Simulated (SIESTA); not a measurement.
**AlIr under changes of volume**

One of the cells (13.427 Å³/atom); the others are scaled copies at fixed shape and fractional positions:

```xyz
2
Lattice="2.9946 0.0000 0.0000 0.0000 2.9946 0.0000 0.0000 0.0000 2.9946" Properties=species:S:1:pos:R:3 pbc="T T T"
Ir    1.4973    1.4973    1.4973
Al    0.0000    0.0000    0.0000
```

The cell comes from a database or a generator and needn't be the stable form of this composition.

- Program: SIESTA 5.4.2
- Functional: LDA
- Potentials or basis: PseudoDojo 0.4 standard (LDA files)
- Basis: DZP (energy shift 0.003 Ry; two zetas on semicore shells)
- Grid cutoff: 800 Ry
- Energy shift: 0.003 Ry
- k mesh: 9 × 9 × 9
- Occupations: fermi-dirac, width 0.05 eV
- Spin: no spin polarisation

| volume (Å³/atom) | energy over the lowest point (meV/atom) | pressure (GPa) |
| --- | --- | --- |
| 12.621 | ? | ? |
| 12.890 | 1.91 | 4.0 |
| 13.158 | 0.00 | -1.4 |
| 13.427 | 6.70 | -6.3 |
| 13.695 | 21.18 | -10.7 |
| 13.964 | 42.50 | -14.5 |
| 14.232 | 69.84 | -17.9 |

**Question.** What does the run at 12.621 Å³/atom give?

**Answer.** Energy over the lowest point 13.70 meV/atom; pressure 10.3 GPa.

Worked out: A Birch-Murnaghan fit of order 3 (a polynomial in V^(-2/3)) to the other rows has its minimum at 13.08 Å³/atom with B0 = V·E''(V) = 261 GPa and B' = 4.8. It gives 13.65 meV/atom at 12.621 Å³/atom, against the run's 13.70, and -dE/dV = 10.2 GPa, against 10.3.

Energies are extrapolated to zero smearing.

Caveats: short orbitals over semicore shells can move pressures by several GPa; the basis of atomic orbitals isn't converged, which shifts pressures, moduli and gaps.

Run times: 7 timed runs behind this (LDA single point; inputs of 2 atoms) needed 1.8 to 2.2 min of wall time each (median 1.9 min), on one thread of Arm Neoverse V1. Launch command of the longest: `siesta AlIr.fdf > AlIr.out 2>&1`. The hosts were shared with other jobs, which can slow a run.
